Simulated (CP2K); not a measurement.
GaAs:

```
As Ga
1.0
     3.99777    0.00000    0.00000
     1.99888    3.46217    0.00000
     1.99888    1.15406    3.26417
As Ga
1 1
Direct
  0.75000 0.75000 0.75000
  0.00000 0.00000 0.00000
```

Program: CP2K 2026.2. Alike in all runs: no spin polarisation; cell as given; k mesh 8 × 8 × 8; smearing fermi-dirac 0.05 eV.

Task: Order these runs on this cell by their band gap on the k mesh, lowest first.
A. level LDA; potentials or basis GTH_POTENTIALS As GTH-PADE-q5, Ga GTH-PADE-q13; TZVP-MOLOPT-PBE-GTH basis; NGRIDS 5; CUTOFF of the grids 450 Ry; points a segment of the path (NPOINTS) 10; bands added on the path 4
B. level r2SCAN; potentials or basis POTENTIAL_UZH As GTH-SCAN-q5, Ga GTH-SCAN-q13; TZVP-MOLOPT-SCAN-GTH basis; NGRIDS 5; CUTOFF of the grids 675 Ry; points a segment of the path (NPOINTS) 10; bands added on the path 2
C. level PBE; potentials or basis POTENTIAL_UZH As GTH-PBE-q5, Ga GTH-PBE-q13; TZVP-MOLOPT-PBE-GTH basis; NGRIDS 4; CUTOFF of the grids 450 Ry

Result: A (0.29 eV), C (0.48 eV), B (0.83 eV).

Caveats: the basis of atomic orbitals isn't converged, which shifts pressures, moduli and gaps; the run breaks the cell's symmetry a little (some runs).

A k mesh can miss the band edges.

Not every run made on this cell is shown here.

Wall times with 2 atoms in the input: LDA band structure, 32 s on 2 threads; PBE single point, 44 s on one thread; r2SCAN band structure, 79 s on 2 threads. They ran on Arm Neoverse V1. Launch command of the longest: `OMP_NUM_THREADS=2 cp2k.psmp -i gaas_bands.inp -o gaas_bands.out`. Each time covers all that its run computed. The hosts were shared with other jobs.
